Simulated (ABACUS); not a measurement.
Runs of ABACUS 3.10.1 on NiO2. The structure is trigonal, space group P-3m1 (No. 164). Conventional cell: a = 2.799 Å, b = 2.799 Å, c = 4.618 Å, α = 90.00°, β = 90.00°, γ = 120.00°. Around Ni (site symmetry -3m) lie 6 O at 1.88 Å. O (site symmetry 3m) has 3 Ni at 1.88 Å as nearest neighbours. The cell comes from a database or a generator and needn't be the stable form of this composition.

| task | potentials or basis | cell | gap on the mesh (eV) | pressure (GPa) | moment (μB) | V0 of scaled cells (Å³/atom) | B0 (GPa) | largest force (eV/Å) |
| --- | --- | --- | --- | --- | --- | --- | --- | --- |
| single point | PseudoDojo NC SR 0.4.1 PBE standard, DZP LCAO (the cutoffs set its grid) | atoms moved at random, drawn with an rms of 0.05 Å | 0.76 | 3.4 | 0.00 | - | - | 1.75 |
| equation of state | PseudoDojo NC SR 0.4.1 PBE standard, DZP LCAO (the cutoffs set its grid) | as given | - | - | - | 10.71 | (b) | - |
| single point | PseudoDojo NC SR 0.4.1 PBE standard, DZP LCAO (the cutoffs set its grid) | as given | 0.85 | 4.8 | 0.00 | - | - | 0.18 |
| equation of state | PseudoDojo NC SR 0.4.1 PBE standard, TZDP LCAO (the cutoffs set its grid) | as given | - | - | - | 10.64 | 181 | - |
| single point | PseudoDojo NC SR 0.4.1 PBE standard, TZDP LCAO (the cutoffs set its grid) | as given | 0.87 | 3.6 | 0.00 | - | - | (a) |

Alike in all rows: level PBE; spin collinear, ferromagnetic start; k mesh 11 × 11 × 6; cutoff (eV) 1361; smearing fermi-dirac 0.05 eV.

Fill in the values left out.

(a) 0.04; (b) 179.

Caveats: the atomic orbitals were generated for these runs and aren't a published set; the basis of atomic orbitals isn't converged, which shifts pressures, moduli and gaps; an odd mesh through Γ misses points on the zone boundary, where band edges often lie (some runs); the cell was scaled at fixed shape and fractional positions, which overstates the stiffness of a crystal with free parameters, most of all of layers and chains (some runs).

Wall time of the runs with 3 atoms in the input: PBE single point (3 runs), 23 to 51 s each; PBE equation of state (2 runs), 2.7 to 5.6 min each. They ran on 4 MPI ranks of Intel Xeon at 2.6 GHz (Ice Lake). Launch command: `OMP_NUM_THREADS=1 mpirun -np 4 abacus > log`. Each time covers all that its run computed. The hosts were shared with other jobs, which can slow a run.
